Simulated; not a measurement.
## SiC in 13 trial structures

SiC was placed in 13 structures, taken from a database of computed structures, borrowed from other compounds or built from prototypes, and relaxed with PBEsol and then r2SCAN+rVV10 in a plane-wave code, symmetry kept. Energies are static, from a final single point; gaps are the least over its mesh and special points. Computed values for non-magnetic cells; some structures come from databases, others from prototypes and may be hypothetical.

| start | ends in | volume (Å³/atom) | energy, r2SCAN+rVV10 (meV/atom) | gap, r2SCAN+rVV10 (eV) | shaken (PBEsol) |
| --- | --- | --- | --- | --- | --- |
| TlCl type (No. 63) | Cmcm | 10.07 | 1165 | metal | falls 360 meV |
| database cell F-43m (2 atoms) | F-43m | 10.30 | 0 | 1.68 | returns (16 atoms) |
| CsCl type | Pm-3m | 8.96 | 2318 | metal | falls 1495 meV |
| rocksalt | Fm-3m | 8.15 | 802 | metal | returns (16 atoms) |
| wurtzite | P6_3mc | 10.31 | 4 | 2.60 | returns (16 atoms) |
| LiH type (No. 225) | Fm-3m | 8.15 | 802 | metal | returns (16 atoms) |
| HgF type (No. 139) | I4/mmm | 9.47 | 1147 | metal | returns (16 atoms) |
| h-MgO type | P6_3/mmc | 10.31 | 489 | metal | falls 294 meV |
| database cell P6_3mc (12 atoms) | P6_3mc | 10.30 | 0 | 2.36 | returns (12 atoms) |
| zincblende | F-43m | 10.31 | 0 | 1.68 | returns (16 atoms) |
| CsCl type (No. 221) | Pm-3m | 8.96 | 2318 | metal | falls 1279 meV |
| 4H polytype | P6_3mc | 10.30 | 0 | 2.57 | returns (16 atoms) |
| NiAs type | P6_3/mmc | 8.29 | 831 | metal | returns (16 atoms) |

Energies count from the lowest cell; the last column tells what a randomly displaced small cell does when relaxed without symmetry, which tests only the distortions that fit it.

The two lowest cells, from database cell P6_3mc (12 atoms) and database cell F-43m (2 atoms), differ by 0 meV an atom, too little for a functional to decide. Other structures, not tried here, could lie lower.

The start from zincblende relaxes into the same structure as database cell F-43m (2 atoms). The start from rocksalt relaxes into the same structure as LiH type (No. 225). The start from CsCl type relaxes into the same structure as CsCl type (No. 221). The falls are PBEsol's, in meV an atom on the shaken cell's own mesh; a cell that falls isn't a minimum, and its place in the table may change once it distorts.

The cells in order of energy (the first three):
- database cell P6_3mc (12 atoms): P6_3mc, 10.30 Å³ an atom. Around Si lie 4 C at 1.88–1.89 Å; around C lie 4 Si at 1.88–1.89 Å.
- database cell F-43m (2 atoms): F-43m, 10.30 Å³ an atom. Si is surrounded by 4 C at 1.88 Å; C is surrounded by 4 Si at 1.88 Å.
- 4H polytype: P6_3mc, 10.30 Å³ an atom. Si is surrounded by 4 C at 1.88–1.89 Å; C is surrounded by 4 Si at 1.88–1.89 Å.

The lowest symmetric cell:
```
Si C
1.0
     3.07567    0.00000    0.00000
    -1.53783    2.66361    0.00000
     0.00000    0.00000   15.09174
Si C
6 6
Direct
  0.33333 0.66667 0.83299
  0.66667 0.33333 0.33299
  0.66667 0.33333 0.66650
  0.33333 0.66667 0.16650
  0.00000 0.00000 0.49972
  0.00000 0.00000 0.99972
  0.00000 0.00000 0.87436
  0.00000 0.00000 0.37436
  0.33333 0.66667 0.70800
  0.66667 0.33333 0.20800
  0.66667 0.33333 0.54153
  0.33333 0.66667 0.04153
```

Wall time of the runs: r2SCAN+rVV10 single point (13 runs, 2 to 12 atoms), 1.4 to 23 s each on 2 threads, plus one NVIDIA H100 GPU for one of the runs; r2SCAN+rVV10 relaxation (13 runs, 2 to 12 atoms), 2.8 to 43 s each on 2 threads, plus one NVIDIA H100 GPU for one of the runs; PBEsol relaxation (26 runs, 2 to 16 atoms), 1.4 s to 7.4 min each on 2 threads, plus one NVIDIA H100 GPU for 14 of the runs. They ran on 2 threads of AMD EPYC 7R13 (Zen 3), plus one NVIDIA H100 GPU for 16 of the runs. Each time covers all that its run computed. The hosts were shared, and the program was a development build.
